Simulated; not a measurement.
# RbH (Fm-3m): G0W0 against its settings

RbH (Fm-3m) from a database structure, relaxed with r2SCAN; one-shot G0W0 without spin-orbit coupling. Calculated for a static, non-magnetic cell.

```cif
data_structure
_symmetry_space_group_name_H-M 'Fm-3m'
_symmetry_Int_Tables_number 225
_cell_length_a 6.0042
_cell_length_b 6.0042
_cell_length_c 6.0042
_cell_angle_alpha 90.000
_cell_angle_beta 90.000
_cell_angle_gamma 90.000
_cell_volume 216.45
loop_
_atom_site_label
_atom_site_type_symbol
_atom_site_symmetry_multiplicity
_atom_site_Wyckoff_symbol
_atom_site_fract_x
_atom_site_fract_y
_atom_site_fract_z
_atom_site_occupancy
Rb1 Rb 4 b 0.50000 0.00000 0.00000 1
H1 H 4 a 0.00000 0.00000 0.00000 1
```

Gaps are read over the mesh points alone. G0W0 values are finite-basis, finite-mesh values.
```json
{"start": "r2SCAN", "potentials": "PAW", "frequency model": "contour deformation", "mesh": "6×6×6", "empty bands": "161", "screening cutoff (eV)": "120", "Kohn-Sham gap (eV)": "3.32", "G0W0 gap (eV)": "5.36"}
{"start": "r2SCAN", "potentials": "PAW", "frequency model": "contour deformation", "mesh": "6×6×6", "empty bands": "400", "screening cutoff (eV)": "220", "Kohn-Sham gap (eV)": "3.32", "G0W0 gap (eV)": "5.42"}
{"start": "r2SCAN", "potentials": "PAW", "frequency model": "contour deformation", "mesh": "6×6×6", "empty bands": "736", "screening cutoff (eV)": "300", "Kohn-Sham gap (eV)": "3.32", "G0W0 gap (eV)": "5.44"}
{"start": "HSE06", "potentials": "PAW", "frequency model": "contour deformation", "mesh": "6×6×6", "empty bands": "400", "screening cutoff (eV)": "220", "Kohn-Sham gap (eV)": "3.91", "G0W0 gap (eV)": "5.74"}
{"start": "PBE", "potentials": "PAW", "frequency model": "contour deformation", "mesh": "6×6×6", "empty bands": "400", "screening cutoff (eV)": "220", "Kohn-Sham gap (eV)": "2.91", "G0W0 gap (eV)": "5.08"}
{"start": "PBE0", "potentials": "PAW", "frequency model": "contour deformation", "mesh": "6×6×6", "empty bands": "400", "screening cutoff (eV)": "220", "Kohn-Sham gap (eV)": "4.63", "G0W0 gap (eV)": "6.01"}
{"start": "r2SCAN", "potentials": "PAW", "frequency model": "Godby-Needs pole", "mesh": "6×6×6", "empty bands": "400", "screening cutoff (eV)": "220", "Kohn-Sham gap (eV)": "3.32", "G0W0 gap (eV)": "5.57"}
{"start": "r2SCAN", "potentials": "PAW", "frequency model": "contour deformation", "mesh": "8×8×8", "empty bands": "87", "screening cutoff (eV)": "80", "Kohn-Sham gap (eV)": "3.32", "G0W0 gap (eV)": "5.28"}
{"start": "r2SCAN", "potentials": "norm-conserving", "frequency model": "contour deformation", "mesh": "6×6×6", "empty bands": "400", "screening cutoff (eV)": "220", "Kohn-Sham gap (eV)": "3.32", "G0W0 gap (eV)": "5.43"}
```

Over the mesh points the r2SCAN gap of 3.32 eV becomes a quasiparticle gap of 5.44 eV (direct at L), a change of +2.12 eV. Renormalisation factors Z lie between 0.74 and 0.84.

Raising bands and cutoff together moves the gap by +0.06 eV (120 to 220 eV), then +0.02 eV (220 to 300 eV); the last step is small, which bounds nothing strictly. Starting from HSE06 (3.91 eV against r2SCAN's 3.32 eV) gives 5.74 eV, +0.32 eV from G0W0@r2SCAN at the same screening cutoff. Starting from PBE (2.91 eV against r2SCAN's 3.32 eV) gives 5.08 eV, -0.34 eV from G0W0@r2SCAN at the same screening cutoff. Starting from PBE0 (4.63 eV against r2SCAN's 3.32 eV) gives 6.01 eV, +0.59 eV from G0W0@r2SCAN at the same screening cutoff. The Godby-Needs plasmon pole differs from contour deformation by +0.15 eV. Norm-conserving potentials (wave cutoff 1180 eV against 500 eV) shift the quasiparticle gap by +0.01 eV and the r2SCAN gap by 0.00 eV. r2SCAN runs take a wave cutoff of 500 eV.

Time and hardware: 9 timed runs behind this (inputs of 2 atoms) needed 8.2 s to 1.7 min of wall time each (median 43 s), on one NVIDIA H100 GPU, with 2 threads of AMD EPYC 7R13 (Zen 3). The hosts were shared, and the program was a development build.
